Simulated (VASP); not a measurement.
Crystal: HfPbO3.

```
Pb Hf O
1.0
     4.15548    0.00000    0.00000
     0.00000    4.15548    0.00000
     0.00000    0.00000    4.15548
Pb Hf O
1 1 3
Direct
  0.00000 0.00000 0.00000
  0.50000 0.50000 0.50000
  0.50000 0.50000 0.00000
  0.50000 0.00000 0.50000
  0.00000 0.50000 0.50000
```

The cell comes from a database or a generator and needn't be the stable form of this composition.

```yaml
Program: VASP 6.6.1
Task: single point
Functional: PBEsol
Potentials_or_basis: VASP PAW PBE potentials, release 64 (Pb_d, Hf_pv, O)
Cutoff: 520 eV
k_mesh: 7 × 7 × 7
Occupations: fermi-dirac, width 0.05 eV
Spin: no spin polarisation
```

On this cell: pressure -5.9 GPa; largest force zero by symmetry; band gap on the k mesh 2.61 eV, indirect (least direct gap 2.75 eV).

The same run follows on a disturbed copy (atoms moved at random, drawn with an rms of 0.05 Å):

```
Pb Hf O
1.0
     4.15548    0.00000    0.00000
     0.00000    4.15548    0.00000
     0.00000    0.00000    4.15548
Pb Hf O
1 1 3
Direct
  0.98970 0.99872 0.99316
  0.50978 0.50098 0.49812
  0.50494 0.50292 0.99597
  0.50696 0.99911 0.49394
  0.99465 0.50871 0.50084
```

Question: What does the disturbed cell give?

Answer: The energy moves by +4.7 meV/atom; pressure -5.5 GPa; largest force 0.775 eV/Å; band gap on the k mesh 2.61 eV, indirect (least direct gap 2.75 eV).

Forces in eV/Å, atoms in the order of the input:
```
Pb  -0.054 -0.089 -0.011
Hf  -0.662 -0.072 -0.113
O   -0.024 -0.030  0.096
O   -0.033  0.246  0.029
O    0.773 -0.054 -0.002
```

Stress tensor (GPa, compression positive):
```
-5.04 -0.02  0.01
-0.02 -5.69 -0.01
 0.01 -0.01 -5.71
```

Caveats: the PAW data sets were made with another functional, which shifts forces and pressure a little; spin-orbit coupling is left out, which as a rule narrows the gap of such compounds by several tenths of an eV; an odd mesh through Γ misses points on the zone boundary, where band edges often lie.

Timing: of two timed runs behind this (PBEsol single point; inputs of 5 atoms), the shorter took 18 s of wall time and the longer 1.8 min, on 2 MPI ranks of Intel Xeon Platinum 8259CL (Skylake/Cascade Lake). Launch command: `mpirun -np 2 vasp_std > vasp.out`. The hosts were shared, so the times are rough.
